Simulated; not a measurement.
The system is YSi.

```
CELL_PARAMETERS angstrom
2.14330 -5.28377 0.00000
2.14330 5.28377 0.00000
0.00000 0.00000 3.83365
ATOMIC_POSITIONS crystal
Y 0.85937 0.14063 0.25000
Y 0.14063 0.85937 0.75000
Si 0.57552 0.42448 0.25000
Si 0.42448 0.57552 0.75000
```

The cell is a database's computed one.

| Property | Result |
| --- | --- |
| Program | unnamed code |
| Task | relaxation of cell and atoms |
| Functional | PBEsol |
| Potentials or basis | built-in PAW |
| Cutoff | 420 eV (not typed: the program's choice for these potentials) |
| k mesh | 7 × 7 × 7 |
| Occupations | fermi-dirac, width 0.05 eV |
| Spin | no spin polarisation |

At the start: volume 21.71 Å³/atom.

How do energy, volume and symmetry change on relaxing?

It ends after 6 steps and the volume is 21.07 Å³/atom (-2.9 %); space group Cmcm (No. 63, to 0.05 Å).

The path:
```tsv
step	energy change (eV)	largest force (eV/Å)	volume (Å³)
1	0.0000	0.0690	86.83
2	-0.0230	0.0149	84.54
3	-0.0233	0.0109	84.27
4	-0.0233	0.0064	84.28
5	-0.0233	0.0038	84.29
6	-0.0231	0.0038	84.29
```

Final structure:
```yaml
crystal:
  lattice:
    - [2.11507, -5.22768, 0.00000]
    - [2.11507, 5.22768, 0.00000]
    - [0.00000, 0.00000, 3.81164]
  atoms:
    - { symbol: Y, position: [0.85972, 0.14028, 0.25000] }
    - { symbol: Y, position: [0.14028, 0.85972, 0.75000] }
    - { symbol: Si, position: [0.57601, 0.42399, 0.25000] }
    - { symbol: Si, position: [0.42399, 0.57601, 0.75000] }
```

Caveat: the plane-wave basis is chosen anew once the cell has moved, so the energies of steps on either side of that aren't comparable; the PAW data sets come from PBE, with cores solved anew for the run's functional, which leaves a small shift of forces and pressure.

Timing: the PBEsol cell relaxation behind this (4 atoms in its input) needed 12 s on 2 threads of Intel Xeon Platinum 8488C (Sapphire Rapids), with a peak memory of 0.5 GiB. The command was `dft run input.yaml --threads 2 --pin off --max-ram 5632MiB --backend cpu --events-out ev --progress --plain --runs-dir out`. The host was shared, so the time is rough. The program was a development build.
